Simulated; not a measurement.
**What strain does to CaCl2 (P4_2/mnm)**

CaCl2 (P4_2/mnm) from a database of computed structures, relaxed with r2SCAN in a PAW code. Space group P4_2/mnm (No. 136), tetragonal; a = 6.405 Å, c = 4.164 Å in the conventional setting, 28.48 Å³ an atom. Ca is surrounded by 6 Cl at 2.74 Å; Cl is surrounded by 3 Ca at 2.74 Å.

The axes x, y and z are those of this cell:
```xyz
6
Lattice="6.4052 0.0000 0.0000 0.0000 6.4052 0.0000 0.0000 0.0000 4.1644" Properties=species:S:1:pos:R:3 pbc="T T T"
Ca    3.2026    3.2026    2.0822
Ca    0.0000    0.0000    0.0000
Cl    4.4650    4.4650    0.0000
Cl    5.1429    1.2623    2.0822
Cl    1.9403    1.9403    0.0000
Cl    1.2623    5.1429    2.0822
```

Unstrained: The PBE gap is direct at Γ: 5.332 eV. The r2SCAN gap is direct at Γ: 5.917 eV. HSE06 gives a direct gap of 6.900 eV at Γ. Meshes: PBE 4×4×6, r2SCAN 4×4×6, HSE06 2×2×4. Strains are changes of length per length. After each strain the atoms were relaxed again with r2SCAN in this cell and within any symmetry left, so distortions that break it or need a larger cell weren't tested; points keep the names that they have in the unstrained zone. No spin polarisation and no zero-point or thermal motion.

Changes of the least gap in eV (an overlap counts as a negative gap):
```csv
strain,volume change (%),space group,PBE,r2SCAN,HSE06,"energy rise, r2SCAN (meV/atom)"
uniaxial -5.32 % along y,-5.3,Pnnm,+0.131,+0.124,+0.121,3.6
"biaxial -2.49 % in x and y, z held",-4.9,P4_2/mnm,+0.055,+0.045,+0.054,9.0
isotropic +2.59 % on every length,+8.0,P4_2/mnm,-0.032,-0.013,-0.277,17.5
```

Uniaxial -5.32 % along y, other directions held. HSE06: the gap goes from 6.900 to 7.021 eV (+0.121 eV). Stress change with r2SCAN, compression positive: xx +1.30, yy +1.38, zz +0.64 GPa.

Biaxial -2.49 % in x and y, z held. HSE06: the gap goes from 6.900 to 6.954 eV (+0.054 eV). Stress change with r2SCAN, compression positive: xx +2.18, yy +2.18, zz +1.56 GPa.

Isotropic +2.59 % on every length. HSE06: the gap goes from 6.900 to 6.623 eV (-0.277 eV). Stress change with r2SCAN, compression positive: xx -2.18, yy -2.18, zz -2.49 GPa. For HSE06, dE_g/d ln V = -3.6 eV over this step.

The meshes of the hybrids are coarse, so their gaps aren't converged to the digits shown.

Wall time of the runs with 6 atoms in the input: PBE single point (4 runs), 2.7 to 4 s each; r2SCAN single point (4 runs), 5.4 to 8 s each; HSE06 single point (4 runs), 30 to 38 s each. They ran on 4 threads of Arm Neoverse V1. Launch command: `dft run input.yaml --threads 4 --pin off --max-ram 4608MiB --backend cpu --events-out ev --progress --plain --runs-dir out`. Each time covers all that its run computed. The hosts were shared, and the program was a development build.
